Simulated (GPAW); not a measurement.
Runs of GPAW 26.7.0 on SiO2. Symmetry: P4_2/mnm, No. 136, tetragonal system. Conventional cell: a = 4.233 Å, b = 4.233 Å, c = 2.693 Å, α = 90.00°, β = 90.00°, γ = 90.00°. Around Si (site symmetry mmm) lie 6 O at 1.78 to 1.84 Å. O (site symmetry m2m) is surrounded by 3 Si at 1.78 to 1.84 Å. The cell comes from a database or a generator and needn't be the stable form of this composition.

| task | level | potentials or basis | cell | k mesh | band path | band points | optimizer | fmax | max steps | gap on the mesh (eV) | pressure (GPa) | largest force (eV/Å) |
| --- | --- | --- | --- | --- | --- | --- | --- | --- | --- | --- | --- | --- |
| band structure | r2SCAN | GPAW PAW data sets (gpaw-data 1.2.1), pw | as given | 5 × 5 × 8 | GXMGZRAZ,XR,MA | 60 | - | - | - | 6.08 | -6.4 | 0.04 |
| relaxation of cell and atoms | PBEsol | PAW data sets generated in the run's folder for this functional, pw | relaxed to 2 GPa | 4 × 4 × 7 | - | - | BFGS | 0.02 eV/Å | 60 | 5.27 | 2.1 | 0.02 |
| band structure | LDA | the program's PAW data sets (release 1.2.1) made for this functional, pw | as given | 5 × 5 × 8 | GXMGZRAZ,XR,MA | 60 | - | - | - | (c) | (a) | 0.04 |
| single point | TB-mBJ | GPAW PAW data sets for LDA (gpaw-data 1.2.1), pw | as given | 6 × 6 × 8 | - | - | - | - | - | 6.84 | - | - |
| relaxation of cell and atoms | PBEsol | PAW data sets generated in the run's folder for this functional, pw | relaxed to 20 GPa | 4 × 4 × 7 | - | - | BFGS | 0.02 eV/Å | 60 | 6.12 | 20.0 | - |
| relaxation of cell and atoms | PBEsol | PAW data sets generated in the run's folder for this functional, pw | relaxed to 30 GPa | 4 × 4 × 7 | - | - | BFGS | 0.02 eV/Å | 60 | (d) | 30.0 | 0.01 |
| relaxation of cell and atoms | PBEsol | PAW data sets generated in the run's folder for this functional, pw | relaxed to 10 GPa | 4 × 4 × 7 | - | - | BFGS | 0.02 eV/Å | 60 | 5.66 | 10.0 | 0.01 |
| relaxation of cell and atoms | PBEsol | PAW data sets generated in the run's folder for this functional, pw | relaxed to 5 GPa | 4 × 4 × 7 | - | - | BFGS | 0.02 eV/Å | 60 | 5.42 | 5.0 | 0.01 |
| relaxation of cell and atoms | PBEsol | PAW data sets generated in the run's folder for this functional, pw | relaxed | 4 × 4 × 7 | - | - | BFGS | 0.02 eV/Å | 60 | (b) | 0.1 | 0.01 |

Alike in all rows: no spin polarisation; cutoff (eV) 800; smearing fermi-dirac 0.05 eV.

**Question.** Fill in the values left out.

**Answer.** (a) -10.0; (b) 5.17; (c) 5.04; (d) 6.55.

Caveats: the real-space grid changes only in steps as the cell moves (some runs); the PAW data sets were made with another functional, which shifts forces and pressure a little (some runs); a model potential gives levels but no total energy (some runs).

A k mesh can miss the band edges.

Runs at the PBE level aren't shown here.

Wall times with 6 atoms in the input: LDA band structure, 1.9 min; PBEsol cell relaxation (6 runs), 2 to 4.7 min each; r2SCAN band structure, 4 min; TB-mBJ single point, 4.3 min. They ran on one thread of various Arm Neoverse and Intel Xeon processors. The times give a sense of scale, and aren't a controlled comparison. The hosts were shared with other jobs, which can slow a run.
